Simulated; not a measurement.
A calculation with the program of ThH2 (native input, structure typed inline):

Contents of input.yaml:

```yaml
crystal:
  lattice:
    - [-2.05, 2.05, 2.515]
    - [2.05, -2.05, 2.515]
    - [2.05, 2.05, -2.515]
  atoms:
    - { symbol: Th, position: [0.0, 0.0, 0.0] }
    - { symbol: H, position: [0.25, 0.75, 0.5] }
    - { symbol: H, position: [0.75, 0.25, 0.5] }
hamiltonian:
  xc: rpbe
  pseudopotentials: { kind: paw_fr }
  dispersion: d3bj
magnetization:
  noncollinear: true
  spin_orbit: true
kpoints:
  mp_grid: { grid: [9, 9, 9] }
scf:
  occupations: { method: methfessel_paxton, width: 0.1 }
output:
  forces: true
  stress: true
  eigenvalues: true
  xc_energy_on_converged_density: [lda, pbe, pbesol, revpbe, blyp]
```

Potentials or basis: built-in PAW.

The run is started by

```sh
$ dft run input.yaml --threads 2 --pin off --max-ram 5120MiB --backend cpu --events-out ev --progress --plain --runs-dir out
```

Q: Write the same calculation in another form: native input, Cartesian positions.

A: As run:

Contents of input.yaml:

```yaml
crystal:
  lattice:
    - [-2.05, 2.05, 2.515]
    - [2.05, -2.05, 2.515]
    - [2.05, 2.05, -2.515]
  atoms:
    - { symbol: Th, position_ang: [0.0, 0.0, 0.0] }
    - { symbol: H, position_ang: [2.05, 0.0, 1.2575] }
    - { symbol: H, position_ang: [0.0, 2.05, 1.2575] }
hamiltonian:
  xc: rpbe
  pseudopotentials: { kind: paw_fr }
  dispersion: d3bj
magnetization:
  noncollinear: true
  spin_orbit: true
kpoints:
  mp_grid: { grid: [9, 9, 9] }
scf:
  occupations: { method: methfessel_paxton, width: 0.1 }
output:
  forces: true
  stress: true
  eigenvalues: true
  xc_energy_on_converged_density: [lda, pbe, pbesol, revpbe, blyp]
```

Potentials or basis: built-in PAW.

Run with:

```sh
$ dft run input.yaml --threads 2 --pin off --max-ram 5120MiB --backend cpu --events-out ev --progress --plain --runs-dir out
```

Both were run:

|  | native input, structure typed inline | native input, Cartesian positions |
| --- | --- | --- |
| Pressure | -23.1 GPa | -23.1 GPa |
| Band gap on the k mesh | none (metal or under the smearing width) | none (metal or under the smearing width) |

Keys that steer only the numerical path or the files written may differ.

Caveat: so large a pressure means that the cell lies far from this level's equilibrium, or that cutoff or potentials fall short; pairwise dispersion overbinds metals, which lowers pressure and volume; the PAW data sets come from PBE, with cores solved anew for the run's functional, which leaves a small shift of forces and pressure.

Timing: of two timed runs behind this (inputs of 3 atoms), the shorter needed 6.2 s of wall time and the longer 6.3 s, on 2 threads of Arm Neoverse V1. The hosts were shared with other jobs. The program was a development build.
